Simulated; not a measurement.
## AlN: B interstitial

Level of theory: DFT PBE, scalar-relativistic, plane waves, PAW. (420 eV cutoff, 1×1×1 k-mesh, Gaussian smearing of 0.01 eV, collinear spin in charge 0, +2 alone)

Host crystal, relaxed:

```
Al N
1.0
     0.00000    2.20159    2.20159
     2.20159    0.00000    2.20159
     2.20159    2.20159    0.00000
Al N
1 1
Direct
  0.00000 0.00000 0.00000
  0.75000 0.75000 0.75000
```

Supercell of 16 atoms, rows in host cell vectors: 0 -2 2; 0 0 2; -2 0 2. Atoms relax at the host's cell, keeping the symmetry that the supercell leaves at the site. The cell is small, so energies carry finite-size errors of tenths of an eV. The zone centre alone is far too coarse a mesh for this cell, so the numbers show that error and aren't the defect's converged properties. The host's Kohn–Sham gap is 3.31 eV.

Starting moments were lost in some runs.

Defect: B interstitial, charge +1.

Command:

```bash
dft run input.yaml --threads 4 --pin off --max-ram 10240MiB --backend cpu --events-out ev --progress --plain --runs-dir out
```

The input:

```yaml
crystal:
  lattice:
    - [0.0, 4.4031742003, -4.4031742003]
    - [4.4031742003, 4.4031742003, 0.0]
    - [4.4031742003, 0.0, -4.4031742003]
  atoms:
    - { symbol: Al, position: [-0.0023815997, 0.0007938666, 0.5007938666] }
    - { symbol: Al, position: [0.0068907067, 0.5068907067, 0.4793278799] }
    - { symbol: Al, position: [0.5007938666, 0.0007938666, 0.5007938666] }
    - { symbol: Al, position: [0.5007938666, 0.4976184003, 0.5007938666] }
    - { symbol: Al, position: [0.0068907067, -0.0206721201, 1.0068907067] }
    - { symbol: Al, position: [0.0068907067, 0.5068907067, 1.0068907067] }
    - { symbol: Al, position: [0.5007938666, 0.0007938666, 0.9976184003] }
    - { symbol: Al, position: [0.4793278799, 0.5068907067, 1.0068907067] }
    - { symbol: "N", position: [0.1217024902, 0.1282975098, 0.1217024902] }
    - { symbol: "N", position: [0.125, 0.625, 0.125] }
    - { symbol: "N", position: [0.6282975098, 0.1282975098, 0.1217024902] }
    - { symbol: "N", position: [0.6282975098, 0.6217024902, 0.1217024902] }
    - { symbol: "N", position: [0.1217024902, 0.1282975098, 0.6282975098] }
    - { symbol: "N", position: [0.1217024902, 0.6217024902, 0.6282975098] }
    - { symbol: "N", position: [0.625, 0.125, 0.625] }
    - { symbol: "N", position: [0.6282975098, 0.6217024902, 0.6282975098] }
    - { symbol: B, position: [0.875, 0.375, 0.875] }
  host:
    lattice:
      - [0.0, 2.2015871002, 2.2015871002]
      - [2.2015871002, 0.0, 2.2015871002]
      - [2.2015871002, 2.2015871002, 0.0]
    atoms:
      - { symbol: Al, position: [0.0, 0.0, 0.0] }
      - { symbol: "N", position: [0.75, 0.75, 0.75] }
total_charge: 1
basis:
  ecutwfc: 420
  xc_grid: 2
kpoints:
  mp_grid: { grid: [1, 1, 1], shift: [0.0, 0.0, 0.0] }
hamiltonian:
  xc: pbe
scf:
  occupations: { method: gaussian, width: 0.01 }
output:
  forces: true
  stress: false
  eigenvalues: true
  charged_corrections:
    defect_position: [0.875, 0.375, 0.875]
    epsilon: [[8.6591, 0.0, 0.0], [0.0, 8.6591, 0.0], [0.0, 0.0, 8.6591]]
relax:
  adjacent_minimum: "off"
  f_tol: 0.025
  max_steps: 45
```

From the output:

```
Warning: RAYON_NUM_THREADS=4 ignored (pool sized by the plan → 4); use --threads N
Crystal: 17 atoms, lattice volume = 170.737 Å³
Basis set: ecut = 420 eV, 3383 PW (Γ), exchange–correlation on 90×90×90 points (8 copies of the dense FFT grid, shifted against one another)
Bands: 50, of which v1, the nominal top of the filled ones, is band 33 counted from 1 (32 counted from 0)
Symmetry: 24 space group operations
Space group: F-43m (ITA 216), of the structure as read, at distance tolerance 5.5e-5 Å
k-points: 1
relax step   1: F+E_penalty+E_count = -7541.38642794 eV  Δ(F+E_penalty+E_count) = +0.000e0 eV  max|allowed force component| = 4.411e-1 eV/Å  Δτ_max = 0.0000 Å
relax step   2: F+E_penalty+E_count = -7541.42537439 eV  Δ(F+E_penalty+E_count) = -3.895e-2 eV  max|allowed force component| = 1.786e-1 eV/Å  Δτ_max = 0.0125 Å
relax step   3: F+E_penalty+E_count = -7541.43190671 eV  Δ(F+E_penalty+E_count) = -6.532e-3 eV  max|allowed force component| = 2.082e-2 eV/Å  Δτ_max = 0.0065 Å
relax step   4: F+E_penalty+E_count = -7541.43190686 eV  Δ(F+E_penalty+E_count) = -1.565e-7 eV  max|allowed force component| = 2.086e-2 eV/Å  Δτ_max = 0.0000 Å
SCF converged after 3 iterations
Free energy (F): -7541.431907 eV
E sigma→0 (E₀):  -7541.431907 eV
Fermi energy:    9.129433 eV
```

The relaxation gained 0.05 eV in 4 steps. Time: 0.8 s on 4 threads of AMD EPYC 9R45 96-Core Processor (Zen 5) (shared host), peak memory 0.42 GiB.